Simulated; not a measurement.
Calculated field gradients at the nuclei for Li₂SnH₆O₆

The cell is a Materials Project structure (computed, not necessarily an observed phase), atoms as given.

```cif
data_Li2SnH6O6
_symmetry_space_group_name_H-M 'P2_1/c'
_symmetry_Int_Tables_number 14
_cell_length_a 5.2310
_cell_length_b 5.6332
_cell_length_c 10.0886
_cell_angle_alpha 90.000
_cell_angle_beta 114.103
_cell_angle_gamma 90.000
loop_
_atom_site_label
_atom_site_type_symbol
_atom_site_symmetry_multiplicity
_atom_site_Wyckoff_symbol
_atom_site_fract_x
_atom_site_fract_y
_atom_site_fract_z
Li Li 4 e 0.0636 0.7305 0.6581
Sn Sn 2 b 0.5000 0.0000 0.0000
H7 H 4 e 0.0033 0.8225 0.8794
H11 H 4 e 0.3331 0.4207 0.0626
H15 H 4 e 0.5584 0.7530 0.2309
O19 O 4 e 0.1140 0.9064 0.8342
O23 O 4 e 0.2561 0.2584 0.0488
O27 O 4 e 0.4139 0.7544 0.1308
```

One atom of each set is listed.

Level of theory: DFT, PBEsol, plane waves and PAW, scalar-relativistic, 420 eV cutoff, Γ-centred 4×4×3 k-points, Fermi–Dirac smearing 0.02 eV.

C_Q = eQV_zz/h, which is 24.18 MHz for Q = 1 b and V_zz = 10²¹ V/m²; η = (V_xx − V_yy)/V_zz.

⁷Li: I = 3/2, Q = -40.10 mb; H-2: I = 1, Q = 2.858 mb; ¹⁷O: I = 5/2, Q = -25.58 mb. Q values from Pyykkö, Mol. Phys. 116, 1328 (2018).

**Question.** What field gradients does the calculation give at each kind of site?

**Answer.** 

```json
{"site": "Li", "atoms": "4", "first shell": "4 O at 1.96–2.08 Å; also 2 O at 3.27–3.30 Å", "V_xx, V_yy, V_zz (10²¹ V/m²)": "-0.045, -0.10, 0.15", "η": "0.38", "C_Q (MHz)": "-0.141"}
{"site": "Sn", "atoms": "2", "first shell": "6 O at 2.08–2.12 Å", "V_xx, V_yy, V_zz (10²¹ V/m²)": "-1.46, -2.53, 4.00", "η": "0.27", "C_Q (MHz)": "–"}
{"site": "H7", "atoms": "4", "first shell": "1 O at 0.99 Å; also 1 O at 1.84 Å", "V_xx, V_yy, V_zz (10²¹ V/m²)": "-1.56, -1.77, 3.33", "η": "0.06", "C_Q (MHz)": "0.230"}
{"site": "H11", "atoms": "4", "first shell": "1 O at 0.99 Å; also 1 O at 1.99 Å", "V_xx, V_yy, V_zz (10²¹ V/m²)": "-1.73, -1.87, 3.60", "η": "0.04", "C_Q (MHz)": "0.248"}
{"site": "H15", "atoms": "4", "first shell": "1 O at 0.98 Å; also 1 O at 2.03 Å", "V_xx, V_yy, V_zz (10²¹ V/m²)": "-1.75, -1.97, 3.72", "η": "0.06", "C_Q (MHz)": "0.257"}
{"site": "O19", "atoms": "4", "first shell": "1 H at 0.99 Å, 2 Li at 1.96–2.06 Å, 1 Sn at 2.10 Å", "V_xx, V_yy, V_zz (10²¹ V/m²)": "-0.51, -9.12, 9.63", "η": "0.89", "C_Q (MHz)": "-5.96"}
{"site": "O23", "atoms": "4", "first shell": "1 H at 0.99 Å, 1 Li at 2.08 Å, 1 Sn at 2.12 Å; also 2 H at 1.84–2.03 Å, 1 Li at 3.27 Å", "V_xx, V_yy, V_zz (10²¹ V/m²)": "-1.16, -8.63, 9.79", "η": "0.76", "C_Q (MHz)": "-6.06"}
{"site": "O27", "atoms": "4", "first shell": "1 H at 0.98 Å, 1 Li at 1.96 Å, 1 Sn at 2.08 Å; also 1 H at 1.99 Å", "V_xx, V_yy, V_zz (10²¹ V/m²)": "-0.46, -9.82, 10.28", "η": "0.91", "C_Q (MHz)": "-6.36"}
```

At H7, H11 and H15 V_zz points along its bond to O (within 1°) in each case.

Sn has no stable isotope with a ground-state quadrupole moment in the table, so no C_Q is given.

The largest force is 0.4 eV/Å, so the atoms aren't at the calculated equilibrium and relaxing them would move these values. Without spin–orbit coupling (the program notes it for Sn) the gradients can shift by some per cent, and by up to a factor of two, as the program warns.

The run took 67 s of wall time (67 s of CPU time) and 0.76 GiB at its peak, on 1 thread of Arm Neoverse V1 (aarch64; 8 cores open to the job, memory cap 2.5 GiB, no GPU), a shared host with a load of 0.6 a core.
